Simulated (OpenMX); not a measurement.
# CuPd (Skaergaardite) (Pm-3m) in OpenMX: reference runs

Aim: a first look at CuPd (Skaergaardite) with PBE, on the cell as given and on a disturbed one.

All numbers are computed with OpenMX 3.8.5; they aren't measurements. Logs are shortened: lines on timing, memory, paths and dates and some standing lists are left out, and cuts for length are marked.

## 1. Starting point

It takes space group Pm-3m (No. 221, cubic). The conventional cell has a = 2.988 Å, b = 2.988 Å, c = 2.988 Å, α = 90.00°, β = 90.00°, γ = 90.00°. Pd (site symmetry m-3m) is surrounded by 8 Cu at 2.59 Å. Around Cu (site symmetry m-3m) lie 8 Pd at 2.59 Å.

## 2. Single point, PBE

CuPd.dat

```
System.CurrrentDirectory             ./
System.Name                          CuPd
DATA.PATH                            ./DFT_DATA13
level.of.stdout                      1
level.of.fileout                     1
Species.Number                       2
<Definition.of.Atomic.Species
  Pd  Pd7.0-s3p2d2           Pd_PBE13
  Cu  Cu6.0H-s3p2d2          Cu_PBE13H
Definition.of.Atomic.Species>

Atoms.Number                         2
Atoms.SpeciesAndCoordinates.Unit     FRAC
<Atoms.SpeciesAndCoordinates
    1  Pd    0.5000000000    0.5000000000    0.5000000000   8.000  8.000
    2  Cu    0.0000000000    0.0000000000    0.0000000000   9.500  9.500
Atoms.SpeciesAndCoordinates>

Atoms.UnitVectors.Unit               Ang
<Atoms.UnitVectors
     2.9880000000    0.0000000000    0.0000000000
     0.0000000000    2.9880000000    0.0000000000
     0.0000000000    0.0000000000    2.9880000000
Atoms.UnitVectors>

scf.XcType                           GGA-PBE
scf.SpinPolarization                 off
scf.ElectronicTemperature            580.226
scf.energycutoff                     500.0
scf.maxIter                          100
scf.EigenvalueSolver                 band
scf.Kgrid                            9 9 9
scf.Mixing.Type                      rmm-diisk
scf.Init.Mixing.Weight               0.05
scf.Min.Mixing.Weight                0.001
scf.Max.Mixing.Weight                0.3
scf.Mixing.History                   25
scf.Mixing.StartPulay                8
scf.criterion                        1.0e-8
scf.stress.tensor                    on
MD.Type                              nomd
```

Potentials or basis: OpenMX 2013 PBE set, Pd7.0-s3p2d2, Cu6.0H-s3p2d2, grid cutoff 500 Ry.

Launch:

```console
> openmx CuPd.dat -nt 1 > CuPd.std
```

CuPd.out:

```text
Required cutoff energy (Ryd) for 3D-grids = 500.0000
      Used cutoff energy (Ryd) for 3D-grids = 495.2915, 495.2915, 495.2915
  Num. of grids of a-, b-, and c-axes = 40, 40, 40

  Num.Grid1.    40
  Num.Grid2.    40
  Num.Grid3.    40

  Cell_Volume =    180.027266276287 (Bohr^3)
  GridVol     =      0.002812926036 (Bohr^3)
  Cell vectors (bohr) of the grid cell (gtv)
    gtv_a =  0.141162531347,  0.000000000000,  0.000000000000
    gtv_b =  0.000000000000,  0.141162531347,  0.000000000000
    gtv_c =  0.000000000000,  0.000000000000,  0.141162531347
    |gtv_a| =  0.141162531347
    |gtv_b| =  0.141162531347
    |gtv_c| =  0.141162531347

***********************************************************

***********************************************************
                  SCF history at MD= 1
***********************************************************

   SCF=   1  NormRD=  1.000000000000  Uele= -44.299163647390
   SCF=   2  NormRD=  1.788112706691  Uele= -44.185085531008
   SCF=   3  NormRD=  1.679995263585  Uele= -44.165670578915
   SCF=   4  NormRD=  0.818286322051  Uele= -44.013017267358
   SCF=   5  NormRD=  0.565211551018  Uele= -43.943654019750
   SCF=   6  NormRD=  0.438254343026  Uele= -43.976722407676
   SCF=   7  NormRD=  0.269917143136  Uele= -44.017857742501
   SCF=   8  NormRD=  0.210962049149  Uele= -43.997883429671
   SCF=   9  NormRD=  0.262775405283  Uele= -44.066020513451
   SCF=  10  NormRD=  0.010977896896  Uele= -44.005468724958
   SCF=  11  NormRD=  0.005896283559  Uele= -44.002391889678
   SCF=  12  NormRD=  0.001735576228  Uele= -44.003196511508
   SCF=  13  NormRD=  0.000217754978  Uele= -44.002591502930
   SCF=  14  NormRD=  0.000039792719  Uele= -44.002624820337
   SCF=  15  NormRD=  0.000017649426  Uele= -44.002630372409
   SCF=  16  NormRD=  0.000003987925  Uele= -44.002634152842
   SCF=  17  NormRD=  0.000000161287  Uele= -44.002635200648
   SCF=  18  NormRD=  0.000000065623  Uele= -44.002635225769
   SCF=  19  NormRD=  0.000000014122  Uele= -44.002635239332
   SCF=  20  NormRD=  0.000000003218  Uele= -44.002635242228

***********************************************************
        Total energy (Hartree) at MD = 1
***********************************************************

  Uele.        -44.002635242228

  Ukin.        157.035986525998
  UH0.       -3797.786049555173
  UH1.           0.006637309235
  Una.        -151.157088038411
  Unl.         -10.164741577810
  Uxc0.        -18.407689878061
[... 139 lines left out ...]
      1   Pd      7.911926360  7.911926360  15.823852721   0.000000000
      2   Cu      9.588073640  9.588073640  19.176147279   0.000000000

 Sum of MulP: up   =    17.50000 down          =    17.50000
              total=    35.00000 ideal(neutral)=    35.00000

  Decomposed Mulliken populations

    1   Pd          Up spin      Down spin     Sum           Diff
            multiple
  s           0    0.235066416  0.235066416   0.470132832   0.000000000
   sum over m      0.235066416  0.235066416   0.470132832   0.000000000
  s           1   -0.021355779 -0.021355779  -0.042711557   0.000000000
   sum over m     -0.021355779 -0.021355779  -0.042711557   0.000000000
  s           2    0.004053104  0.004053104   0.008106208   0.000000000
   sum over m      0.004053104  0.004053104   0.008106208   0.000000000
   sum over m+mul  0.217763742  0.217763742   0.435527483   0.000000000
  px          0    0.993993942  0.993993942   1.987987883   0.000000000
  py          0    0.993993941  0.993993941   1.987987881   0.000000000
  pz          0    0.993993945  0.993993945   1.987987890   0.000000000
   sum over m      2.981981827  2.981981827   5.963963655   0.000000000
  px          1    0.080579451  0.080579451   0.161158902   0.000000000
  py          1    0.080579795  0.080579795   0.161159589   0.000000000
  pz          1    0.080579775  0.080579775   0.161159549   0.000000000
   sum over m      0.241739020  0.241739020   0.483478040   0.000000000
   sum over m+mul  3.223720848  3.223720848   6.447441695   0.000000000
  d3z^2-r^2   0    0.916287780  0.916287780   1.832575560   0.000000000
  dx^2-y^2    0    0.916287945  0.916287945   1.832575889   0.000000000
  dxy         0    0.908900974  0.908900974   1.817801947   0.000000000
  dxz         0    0.908900935  0.908900935   1.817801869   0.000000000
  dyz         0    0.908900974  0.908900974   1.817801948   0.000000000
   sum over m      4.559278607  4.559278607   9.118557214   0.000000000
  d3z^2-r^2   1   -0.016147594 -0.016147594  -0.032295188   0.000000000
  dx^2-y^2    1   -0.016147609 -0.016147609  -0.032295217   0.000000000
  dxy         1   -0.018847166 -0.018847166  -0.037694333   0.000000000
  dxz         1   -0.018847168 -0.018847168  -0.037694336   0.000000000
  dyz         1   -0.018847299 -0.018847299  -0.037694597   0.000000000
   sum over m     -0.088836836 -0.088836836  -0.177673672   0.000000000
   sum over m+mul  4.470441771  4.470441771   8.940883542   0.000000000

    2   Cu          Up spin      Down spin     Sum           Diff
            multiple
  s           0    0.999552344  0.999552344   1.999104687   0.000000000
   sum over m      0.999552344  0.999552344   1.999104687   0.000000000
  s           1    0.355243917  0.355243917   0.710487834   0.000000000
   sum over m      0.355243917  0.355243917   0.710487834   0.000000000
  s           2   -0.005871751 -0.005871751  -0.011743502   0.000000000
   sum over m     -0.005871751 -0.005871751  -0.011743502   0.000000000
   sum over m+mul  1.348924509  1.348924509   2.697849019   0.000000000
  px          0    0.997598458  0.997598458   1.995196916   0.000000000
  py          0    0.997598455  0.997598455   1.995196911   0.000000000
  pz          0    0.997598449  0.997598449   1.995196898   0.000000000
   sum over m      2.992795362  2.992795362   5.985590725   0.000000000
  px          1    0.139199355  0.139199355   0.278398710   0.000000000
  py          1    0.139199998  0.139199998   0.278399996   0.000000000
  pz          1    0.139199855  0.139199855   0.278399709   0.000000000
   sum over m      0.417599207  0.417599207   0.835198415   0.000000000
   sum over m+mul  3.410394570  3.410394570   6.820789140   0.000000000
  d3z^2-r^2   0    0.972482161  0.972482161   1.944964322   0.000000000
  dx^2-y^2    0    0.972482231  0.972482231   1.944964463   0.000000000
  dxy         0    0.937635580  0.937635580   1.875271159   0.000000000
  dxz         0    0.937635578  0.937635578   1.875271156   0.000000000
  dyz         0    0.937635600  0.937635600   1.875271200   0.000000000
   sum over m      4.757871151  4.757871151   9.515742301   0.000000000
  d3z^2-r^2   1    0.020999068  0.020999068   0.041998135   0.000000000
  dx^2-y^2    1    0.020999195  0.020999195   0.041998391   0.000000000
  dxy         1    0.009628366  0.009628366   0.019256731   0.000000000
  dxz         1    0.009628431  0.009628431   0.019256861   0.000000000
  dyz         1    0.009628351  0.009628351   0.019256701   0.000000000
   sum over m      0.070883410  0.070883410   0.141766820   0.000000000
   sum over m+mul  4.828754561  4.828754561   9.657509121   0.000000000

***********************************************************
       xyz-coordinates (Ang) and forces (Hartree/Bohr)
***********************************************************

<coordinates.forces
  2
    1    Pd     1.49400   1.49400   1.49400  -0.000000000017 -0.000000000000  0.000000000000
    2    Cu     0.00000   0.00000   0.00000   0.000000000012  0.000000000000  0.000000000000
coordinates.forces>

***********************************************************
       Fractional coordinates of the final structure
***********************************************************

     1     Pd     0.50000000000000   0.50000000000000   0.50000000000000
     2     Cu     0.00000000000000   0.00000000000000   0.00000000000000
```

Wall time 2.7 min (1 thread of AMD EPYC 7R32 (Zen 2), shared host); peak memory 0.93 GiB.

Results:

* Free energy: -8065.5314 eV
* Pressure: 8.3 GPa
* Band gap on the k mesh: none (metal or under the smearing width)
* Mulliken charges: Pd +0.18; Cu -0.18 e

Levels at points of the mesh, in eV from the Fermi level:
| k point | band 16 | band 17 | band 18 | band 19 | band 20 | band 21 |
| --- | --- | --- | --- | --- | --- | --- |
| (0.00, 0.00, 0.00) | -0.15 | -0.15 | -0.15 | 9.67 | 9.67 | 9.67 |

Caveat: Mulliken charges move with the basis; the basis of atomic orbitals isn't converged, which shifts pressures, moduli and gaps.

## 3. Single point, PBE (atoms moved at random, drawn with an rms of 0.05 Å)

CuPd.dat: that of step 2 with these lines changed.

```diff
@@ -4,3 +4,3 @@
 level.of.stdout                      1
-level.of.fileout                     1
+level.of.fileout                     0
 Species.Number                       2
@@ -14,4 +14,4 @@
 <Atoms.SpeciesAndCoordinates
-    1  Pd    0.5000000000    0.5000000000    0.5000000000   8.000  8.000
-    2  Cu    0.0000000000    0.0000000000    0.0000000000   9.500  9.500
+    1  Pd    0.4995150000    0.4893330000    0.5069510000   8.000  8.000
+    2  Cu   -0.0139690000   -0.0123530000   -0.0054150000   9.500  9.500
 Atoms.SpeciesAndCoordinates>
```

Potentials or basis: OpenMX 2013 PBE set, Pd7.0-s3p2d2, Cu6.0H-s3p2d2, grid cutoff 500 Ry.

Launch:

```console
> openmx CuPd.dat -nt 1 > CuPd.std
```

CuPd.out:

```text
Required cutoff energy (Ryd) for 3D-grids = 500.0000
      Used cutoff energy (Ryd) for 3D-grids = 495.2915, 495.2915, 495.2915
  Num. of grids of a-, b-, and c-axes = 40, 40, 40

  Num.Grid1.    40
  Num.Grid2.    40
  Num.Grid3.    40

  Cell_Volume =    180.027266276287 (Bohr^3)
  GridVol     =      0.002812926036 (Bohr^3)
  Cell vectors (bohr) of the grid cell (gtv)
    gtv_a =  0.141162531347,  0.000000000000,  0.000000000000
    gtv_b =  0.000000000000,  0.141162531347,  0.000000000000
    gtv_c =  0.000000000000,  0.000000000000,  0.141162531347
    |gtv_a| =  0.141162531347
    |gtv_b| =  0.141162531347
    |gtv_c| =  0.141162531347

***********************************************************

***********************************************************
                  SCF history at MD= 1
***********************************************************

   SCF=   1  NormRD=  1.000000000000  Uele= -44.303214362154
   SCF=   2  NormRD=  1.787807354241  Uele= -44.188756062953
   SCF=   3  NormRD=  1.679862904846  Uele= -44.169271457093
   SCF=   4  NormRD=  0.817059326501  Uele= -44.015863168795
   SCF=   5  NormRD=  0.564583949703  Uele= -43.946377029517
   SCF=   6  NormRD=  0.438349973009  Uele= -43.978465411276
   SCF=   7  NormRD=  0.269733015310  Uele= -44.019806458052
   SCF=   8  NormRD=  0.210959306756  Uele= -43.999620270439
   SCF=   9  NormRD=  0.260357095563  Uele= -44.067581943649
   SCF=  10  NormRD=  0.011041421966  Uele= -44.007281703494
   SCF=  11  NormRD=  0.005615682880  Uele= -44.004151058698
   SCF=  12  NormRD=  0.001617127444  Uele= -44.004970496326
   SCF=  13  NormRD=  0.000219249849  Uele= -44.004416529759
   SCF=  14  NormRD=  0.000039730544  Uele= -44.004448222335
   SCF=  15  NormRD=  0.000020019872  Uele= -44.004453930587
   SCF=  16  NormRD=  0.000007818825  Uele= -44.004457501349
   SCF=  17  NormRD=  0.000001155415  Uele= -44.004459453880
   SCF=  18  NormRD=  0.000000233551  Uele= -44.004459731200
   SCF=  19  NormRD=  0.000000002630  Uele= -44.004459800665
[... 171 lines left out ...]
  py          0    0.993998344  0.993998344   1.987996687   0.000000000
  pz          0    0.994016662  0.994016662   1.988033324   0.000000000
   sum over m      2.982033205  2.982033205   5.964066409   0.000000000
  px          1    0.080604428  0.080604428   0.161208856   0.000000000
  py          1    0.080534271  0.080534271   0.161068542   0.000000000
  pz          1    0.080566622  0.080566622   0.161133245   0.000000000
   sum over m      0.241705321  0.241705321   0.483410643   0.000000000
   sum over m+mul  3.223738526  3.223738526   6.447477052   0.000000000
  d3z^2-r^2   0    0.916265558  0.916265558   1.832531116   0.000000000
  dx^2-y^2    0    0.916296667  0.916296667   1.832593333   0.000000000
  dxy         0    0.908903251  0.908903251   1.817806503   0.000000000
  dxz         0    0.909129803  0.909129803   1.818259606   0.000000000
  dyz         0    0.908850911  0.908850911   1.817701822   0.000000000
   sum over m      4.559446190  4.559446190   9.118892381   0.000000000
  d3z^2-r^2   1   -0.016163458 -0.016163458  -0.032326916   0.000000000
  dx^2-y^2    1   -0.016155751 -0.016155751  -0.032311502   0.000000000
  dxy         1   -0.018848065 -0.018848065  -0.037696129   0.000000000
  dxz         1   -0.018822821 -0.018822821  -0.037645642   0.000000000
  dyz         1   -0.018850448 -0.018850448  -0.037700896   0.000000000
   sum over m     -0.088840543 -0.088840543  -0.177681085   0.000000000
   sum over m+mul  4.470605648  4.470605648   8.941211296   0.000000000

    2   Cu          Up spin      Down spin     Sum           Diff
            multiple
  s           0    0.999562086  0.999562086   1.999124172   0.000000000
   sum over m      0.999562086  0.999562086   1.999124172   0.000000000
  s           1    0.355193849  0.355193849   0.710387698   0.000000000
   sum over m      0.355193849  0.355193849   0.710387698   0.000000000
  s           2   -0.005817280 -0.005817280  -0.011634560   0.000000000
   sum over m     -0.005817280 -0.005817280  -0.011634560   0.000000000
   sum over m+mul  1.348938655  1.348938655   2.697877310   0.000000000
  px          0    0.997559986  0.997559986   1.995119972   0.000000000
  py          0    0.997557070  0.997557070   1.995114140   0.000000000
  pz          0    0.997588878  0.997588878   1.995177756   0.000000000
   sum over m      2.992705934  2.992705934   5.985411869   0.000000000
  px          1    0.139177106  0.139177106   0.278354212   0.000000000
  py          1    0.139052810  0.139052810   0.278105619   0.000000000
  pz          1    0.139186385  0.139186385   0.278372771   0.000000000
   sum over m      0.417416301  0.417416301   0.834832602   0.000000000
   sum over m+mul  3.410122235  3.410122235   6.820244471   0.000000000
  d3z^2-r^2   0    0.972716549  0.972716549   1.945433098   0.000000000
  dx^2-y^2    0    0.973016023  0.973016023   1.946032047   0.000000000
  dxy         0    0.937571403  0.937571403   1.875142806   0.000000000
  dxz         0    0.937832237  0.937832237   1.875664473   0.000000000
  dyz         0    0.937524169  0.937524169   1.875048338   0.000000000
   sum over m      4.758660381  4.758660381   9.517320763   0.000000000
  d3z^2-r^2   1    0.020745268  0.020745268   0.041490537   0.000000000
  dx^2-y^2    1    0.020646356  0.020646356   0.041292712   0.000000000
  dxy         1    0.009620621  0.009620621   0.019241242   0.000000000
  dxz         1    0.009671538  0.009671538   0.019343077   0.000000000
  dyz         1    0.009604203  0.009604203   0.019208406   0.000000000
   sum over m      0.070287987  0.070287987   0.140575974   0.000000000
   sum over m+mul  4.828948369  4.828948369   9.657896737   0.000000000

***********************************************************
       xyz-coordinates (Ang) and forces (Hartree/Bohr)
***********************************************************

<coordinates.forces
  2
    1    Pd     1.49255   1.46213   1.51477  -0.005478170425 -0.000739747622 -0.005087372979
    2    Cu     2.94626   2.95109   2.97182   0.005962480529  0.000738692378  0.004559159667
coordinates.forces>

***********************************************************
       Fractional coordinates of the final structure
***********************************************************

     1     Pd     0.49951500000000   0.48933300000000   0.50695100000000
     2     Cu     0.98603100000000   0.98764700000000   0.99458500000000
```

It took 2.6 min on 1 thread of AMD EPYC 7R32 (Zen 2), shared host; peak memory 0.93 GiB.

Results:

```yaml
Free_energy: -8065.5225 eV
Pressure: 8.2 GPa
Largest_force: 0.388 eV/Å
Band_gap_on_the_k_mesh: none (metal or under the smearing width)
Mulliken_charges: Pd +0.18; Cu -0.18 e
```

Forces in eV/Å, atoms in the order of the input:
```
Pd  -0.282 -0.038 -0.262
Cu   0.307  0.038  0.234
```

Caveat: Mulliken charges move with the basis; the basis of atomic orbitals isn't converged, which shifts pressures, moduli and gaps.
